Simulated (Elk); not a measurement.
# CoO under changes of volume

One of the cells (9.878 Å³/atom); the others are scaled copies at fixed shape and fractional positions:

```
CELL_PARAMETERS angstrom
0.00000 2.14562 2.14562
2.14562 0.00000 2.14562
2.14562 2.14562 0.00000
ATOMIC_POSITIONS crystal
Co 0.00000 0.00000 0.00000
O 0.50000 0.50000 0.50000
```

- Program: Elk 11.2.3 (patched build)
- Functional: PBE
- Potentials or basis: APW+lo converged
- rgkmax: 10
- k mesh: 11 × 11 × 11
- Occupations: fermi-dirac, width 0.05 eV
- Spin: collinear spin, ferromagnetic start
- Seed fields in the spheres: [2.0, 0.0] a.u.

```tsv
volume (Å³/atom)	energy over the lowest point (meV/atom)	moment (μB per cell)
9.103	12.46	2.76
9.297	3.76	2.82
9.490	0.00	2.87
9.878	4.99	2.95
10.071	13.07	2.98
10.265	?	?
```

What does the run at 10.265 Å³/atom give?

Energy over the lowest point 24.57 meV/atom; moment 2.99 μB per cell.

Worked out: A Birch-Murnaghan fit of order 3 (a polynomial in V^(-2/3)) to the other rows has its minimum at 9.56 Å³/atom with B0 = V·E''(V) = 172 GPa and B' = 3.8. It gives 24.42 meV/atom at 10.265 Å³/atom, against the run's 24.57. A parabola through the other rows of the moment, of slope 0.0932 μB per Å³/atom there, extrapolates to 3.00 μB, against the run's 2.99.

Energies are extrapolated to zero smearing.

Caveats: no other magnetic states were tried; a cell with one magnetic atom can't hold antiferromagnetic order, which such compounds often take; some core charge leaks from the spheres.

Timing: 6 timed runs behind this (PBE equation of state; inputs of 2 atoms) took 84 to 97 s of wall time each (median 94 s), on 4 threads of Arm Neoverse V1. Launch command: `OMP_NUM_THREADS=4 elk`. The hosts were shared with other jobs.
